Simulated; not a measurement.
Crystal: Te2W.

```
CELL_PARAMETERS angstrom
3.49600 0.00000 0.00000
0.00000 6.28200 0.00000
0.00000 0.00000 14.07000
ATOMIC_POSITIONS crystal
W 0.00000 0.90050 0.50000
W 0.50000 0.09950 0.00000
W 0.50000 0.54140 0.51490
W 0.00000 0.45860 0.01490
Te 0.50000 0.80020 0.36000
Te 0.00000 0.19980 0.86000
Te 0.00000 0.85170 0.11070
Te 0.50000 0.14830 0.61070
Te 0.50000 0.35590 0.15510
Te 0.00000 0.64410 0.65510
Te 0.00000 0.29410 0.40350
Te 0.50000 0.70590 0.90350
```

| Quantity | Value |
| --- | --- |
| Program | unnamed code |
| Task | relaxation of cell and atoms |
| Functional | BLYP |
| Dispersion | D4 |
| Potentials or basis | built-in PAW |
| Cutoff | 420 eV (not typed: the program's choice for these potentials) |
| k mesh | 8 × 5 × 2 |
| Occupations | fermi-dirac, width 0.05 eV |
| Spin | no spin polarisation |

At the start: volume 25.75 Å³/atom.

Task: How do energy, volume and symmetry change on relaxing?

Result: It ends after 6 steps and the volume is 25.36 Å³/atom (-1.5 %); space group Pmn2_1 (No. 31, to 0.05 Å).

The path:
| step | energy change (eV) | largest force (eV/Å) | volume (Å³) |
| --- | --- | --- | --- |
| 1 | 0.0000 | 0.6045 | 309.00 |
| 2 | -0.1381 | 0.0814 | 307.70 |
| 3 | -0.1419 | 0.1543 | 303.54 |
| 4 | -0.1489 | 0.0194 | 304.20 |
| 5 | -0.1490 | 0.0048 | 304.31 |
| 6 | -0.1482 | 0.0048 | 304.31 |

Final structure:
```
CELL_PARAMETERS angstrom
3.55436 0.00000 0.00000
0.00000 6.31345 0.00000
0.00000 0.00000 13.56079
ATOMIC_POSITIONS crystal
W 0.00000 0.89867 0.49954
W 0.50000 0.10133 0.99954
W 0.50000 0.54355 0.51529
W 0.00000 0.45645 0.01529
Te 0.50000 0.80395 0.35287
Te 0.00000 0.19605 0.85287
Te 0.00000 0.85430 0.11435
Te 0.50000 0.14570 0.61435
Te 0.50000 0.35824 0.16196
Te 0.00000 0.64176 0.66196
Te 0.00000 0.29612 0.40019
Te 0.50000 0.70388 0.90019
```

Caveat: the plane-wave basis is chosen anew once the cell has moved, so the energies of steps on either side of that aren't comparable; the PAW data sets come from PBE, with cores solved anew for the run's functional, which leaves a small shift of forces and pressure.

Cost: the BLYP+D4 cell relaxation behind this (12 atoms in its input) took 4.2 min of wall time on 4 threads of Intel Xeon at 2.5 GHz (Skylake/Cascade Lake), with a peak memory of 1.5 GiB. Command: `dft run input.yaml --threads 4 --pin off --max-ram 11264MiB --backend cpu --events-out ev --progress --plain --runs-dir out`. The host was shared, so the time is rough. The program was a development build.
